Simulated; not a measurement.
Computed with DFT PBE, scalar-relativistic, plane waves, PAW. All cells share a 420 eV cutoff and Γ-centred k meshes spaced at most about 0.3 Å⁻¹ (about 0.25 or finer for metals, 2π included). No spin polarisation.

Each guess is relaxed in cell and atoms at zero pressure, on a coarse mesh first where it starts far from rest and then on a converged one. The steps can't lower the symmetry of the start, but it can rise. Energies are static (0 K, no zero-point motion).

This guess for Ge2Mo isn't its lowest structure:

```
CELL_PARAMETERS angstrom
4.44720 0.00000 0.00000
-2.22360 3.85138 0.00000
0.00000 0.00000 7.81259
ATOMIC_POSITIONS crystal
Ge 0.50000 0.00000 0.00000
Ge 0.00000 0.50000 0.00000
Ge 0.50000 0.50000 0.00000
Ge 0.00000 0.00000 0.50000
Mo 0.00000 0.00000 0.17668
Mo 0.00000 0.00000 0.82332
```

Q: Where does the relaxation end?

A: P6/mmm at 22.3 Å³/atom → P6/mmm at 28.0 Å³/atom. Conventional cell: a = 5.188 Å, c = 7.216 Å. Ge on a site of symmetry mmm has 4 Ge at 2.59 Å and 4 Mo at 2.83 Å; Ge on a site of symmetry 6/mmm has 2 Mo at 2.47 Å; Mo is surrounded by 1 Mo at 2.28 Å, 1 Ge at 2.47 Å and 6 Ge at 2.83 Å.

```yaml
crystal:
  lattice:
    - [5.18785, 0.00000, 0.00000]
    - [-2.59393, 4.49281, 0.00000]
    - [0.00000, 0.00000, 7.21602]
  atoms:
    - { symbol: Ge, position: [0.50000, 0.00000, 0.00000] }
    - { symbol: Ge, position: [0.00000, 0.50000, 0.00000] }
    - { symbol: Ge, position: [0.50000, 0.50000, 0.00000] }
    - { symbol: Ge, position: [0.00000, 0.00000, 0.50000] }
    - { symbol: Mo, position: [0.00000, 0.00000, 0.15825] }
    - { symbol: Mo, position: [0.00000, 0.00000, 0.84175] }
```

Q: Compare it with the lowest Ge2Mo structure at this level.

A: It lies 1.22 eV/atom above the lowest of the 8 forms computed, a structure that the Crystallography Open Database (COD) lists. Space group Pnma (No. 62), orthorhombic, a = 6.401 Å, b = 3.477 Å, c = 8.638 Å. Ge on its first site is surrounded by 2 Ge at 2.56 Å, 4 Mo at 2.59–2.71 Å, 2 Ge at 2.72 Å and 1 Ge at 3.11 Å; Ge on its second site has 4 Mo at 2.67–2.71 Å, 2 Ge at 2.72 Å, 1 Mo at 2.89 Å and 3 Ge at 2.98–3.11 Å; Mo has 8 Ge at 2.59–2.71 Å and 1 Ge at 2.89 Å. That form has 16.0 Å³/atom and no gap on its mesh, nor has the guess's end. Counting Ge atoms around Mo (those within 1.25 times the shortest such distance or 1.15 times the sum of covalent radii; a plus sign parts nearer from farther groups), the guess's end has Mo 1+6 and the lowest form has Mo 9. The guess's end holds Ge–Ge nets (shortest 2.59 Å); the lowest form holds Ge–Ge chains (shortest 2.56 Å).

Some types were kept out of the candidates beforehand, so the set may lack a known form.
